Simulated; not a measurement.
Input and command of a calculation (plane waves; scalar-relativistic PAW potentials unless the input names others):

```yaml
crystal:
  lattice:
    - [3.1431208318, 0.0, 0.0]
    - [-1.5715604159, 6.3484649833, 0.0]
    - [0.0, 0.0, 25.5089154047]
  atoms:
    - { symbol: S, position: [0.1419093218, 0.2838186435, 0.3332168328] }
    - { symbol: S, position: [0.8989910953, 0.7979821907, 0.3506770702] }
    - { symbol: Mo, position: [0.5306428742, 0.0612857485, 0.3771528413] }
    - { symbol: S, position: [0.6725497414, 0.3450994829, 0.4388300154] }
    - { symbol: S, position: [0.4296315151, 0.8592630302, 0.4562902528] }
    - { symbol: Mo, position: [0.0628580175, 0.1257240657, 0.4838283867] }
    - { symbol: S, position: [0.2065904055, 0.4130474749, 0.5475043363] }
    - { symbol: S, position: [0.955693619, 0.9111987696, 0.5621762815] }
    - { symbol: Mo, position: [0.5864522659, 0.1728181, 0.5823263779] }
    - { symbol: H, position: [0.5179745775, 0.0373440819, 0.6403585098], spin: 1.0 }
basis:
  ecutwfc: 420
kpoints:
  mp_grid: { grid: [9, 4, 1] }
hamiltonian:
  xc: pbesol
scf:
  occupations: { method: gaussian, width: 0.05 }
  mixing_beta: 400
  max_iter: 50
output:
  forces: true
  eigenvalues: true
magnetization:
  spin_polarized: true
efield:
  axis: 3
  dipole_correction: true
  ramp_width: 0.04
```

```bash
dft run input.yaml --threads 2 --pin off --max-ram 5120MiB --backend cpu --events-out ev --progress --plain --runs-dir out
```

**Question.** What is wrong with this input?

**Answer.** The program refuses it, because of a keyword of another program (scf.mixing_beta: not typed → 400). Without that key it is accepted.

Abridged log:
```
Error: YAML parse error: error: line 25 column 3: unknown field `mixing_beta`, expected one of max_iter, algorithm, n_extra_bands, self_checks, convergence, lower_state_search, omitted_lower_state_checks, lower_solution_reach, mixing, occupations, eigensolver, initial_density, exx
  --> <input>:25:3
   |
23 | scf:
24 |   occupations: { method: gaussian, width: 0.05 }
25 |   mixing_beta: 400
   |   ^ unknown field `mixing_beta`, expected one of max_iter, algorithm, n_extra_bands, self_checks, convergence, lower_state_search, omitted_lower_state_checks, lower_solution_reach, mixing, occupations, eigensolver, initial_density, exx
26 |   max_iter: 50
27 | output:
   |
```